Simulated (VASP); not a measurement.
Wanted: the native input for a VASP 6.6.1 run.

```yaml
Task: single point
Functional: PBE
Potentials_or_basis: VASP PAW PBE potentials, release 64 (Mg, O)
Cutoff: 520 eV
k_mesh: 4 × 4 × 4
Occupations: gaussian, width 0.1 eV
Spin: no spin polarisation
Dipole_correction: no
Further_INCAR_settings: ALGO = Normal; EDIFF = 1e-06; NBANDS = 40
```

The structure of MgO2 lies in POSCAR:

```
MgO2
1.0
    4.8286124700      0.0000000000      0.0000000000
    0.0000000000      4.8286124700      0.0000000000
    0.0000000000      0.0000000000      4.8286124700
Mg O
4 8
Direct
    0.0000000000      0.5000000000      0.5000000000
    0.5000000000      0.5000000000      0.0000000000
    0.5000000000      0.0000000000      0.5000000000
    0.0000000000      0.0000000000      0.0000000000
    0.4105755600      0.0894244400      0.9105755600
    0.0894244400      0.9105755600      0.4105755600
    0.9105755600      0.4105755600      0.0894244400
    0.5894244400      0.5894244400      0.5894244400
    0.4105755600      0.4105755600      0.4105755600
    0.0894244400      0.5894244400      0.9105755600
    0.9105755600      0.0894244400      0.5894244400
    0.5894244400      0.9105755600      0.0894244400
```

The cell is a database's computed one.

These files were run (other wordings do the same):

INCAR

```
PREC     = Accurate       # precision mode
ENCUT    = 520            # plane-wave cutoff, eV
EDIFF    = 1E-6           # SCF threshold, eV
ISMEAR   = 0              # smearing method
SIGMA    = 0.1            # smearing width, eV
LREAL    = F              # projectors in reciprocal space
LASPH    = T              # aspherical terms in the spheres
NELM     = 100            # most SCF steps
ALGO     = Normal         # electronic algorithm
ISIF     = 2              # what is computed and relaxed
LWAVE    = F              # write WAVECAR
LCHARG   = F              # write CHGCAR
GGA      = PE             # functional
NBANDS   = 40             # bands
```

KPOINTS

```
Automatic mesh
0
Gamma
  4 4 4
```

Potentials or basis: VASP PAW PBE potentials, release 64 (Mg, O).

Launch:

```sh
$ cat potpaw_PBE.64/Mg/POTCAR potpaw_PBE.64/O/POTCAR > POTCAR
$ mpirun -np 1 vasp_std > vasp.out
```

It gave:

* Pressure: 5.3 GPa
* Largest force: 0.086 eV/Å
* Band gap on the k mesh: 3.94 eV, indirect (least direct gap 4.13 eV)

Run time: 45 s on 1 thread of Intel(R) Xeon(R) Platinum 8259CL CPU @ 2.50GHz (Skylake/Cascade Lake), on a shared host, peak memory 0.21 GiB.
